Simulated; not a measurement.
**Two states of NaNiO2**

```yaml
crystal:
  lattice:
    - [4.63567, 1.43402, -5.25073]
    - [2.67250, -1.43402, 0.00000]
    - [0.70933, 1.43402, 5.25073]
  atoms:
    - { symbol: O, position: [0.24150, 0.27800, 0.03650] }
    - { symbol: O, position: [0.74150, 0.27800, 0.53650] }
    - { symbol: O, position: [0.25850, 0.72200, 0.46350] }
    - { symbol: O, position: [0.75850, 0.72200, 0.96350] }
    - { symbol: Ni, position: [0.00000, 0.00000, 0.00000] }
    - { symbol: Ni, position: [0.50000, 0.00000, 0.50000] }
    - { symbol: Na, position: [0.00000, 0.50000, 0.50000] }
    - { symbol: Na, position: [0.50000, 0.50000, 0.00000] }
```

Single point with r2SCAN. Cutoff 500 eV, PAW datasets, 4×7×4 (shifted by 0, 0.5, 0 steps) k mesh, fermi-dirac filling (width 0.1 eV).

State A: Ni5 up, Ni6 down (collinear spin). State B: Ni5 up, Ni6 up (collinear spin).

**Question.** Compare the two self-consistent states.

**Answer.** They are level within 1 meV an atom.

| state | free energy (meV/atom) | largest moment in a small sphere (μB) | net moment (μB/cell) | gap on mesh (eV) | pressure (GPa) | largest force (eV/Å) |
| --- | --- | --- | --- | --- | --- | --- |
| A | 0.8 | 0.90 | 0.00 | 0.34 | -7.4 | 1.12 |
| B | 0.0 | 0.89 | 2.00 | 0.17 | -7.5 | 1.14 |

Origin: a database entry at a rescaled volume. Caveats: semilocal functionals often miss the gap of such magnets; the k mesh is coarse if the cell is a metal; the gap is not wide against the smearing; an odd or shifted mesh can miss the band edges, so this level's true gap may be smaller; gaps of Fe, Co and Ni magnets come out low on these datasets.

Timing: two timed runs behind this (inputs of 8 atoms) needed 1.8 min of wall time each, on one thread (processor not recorded). The program was a development build.
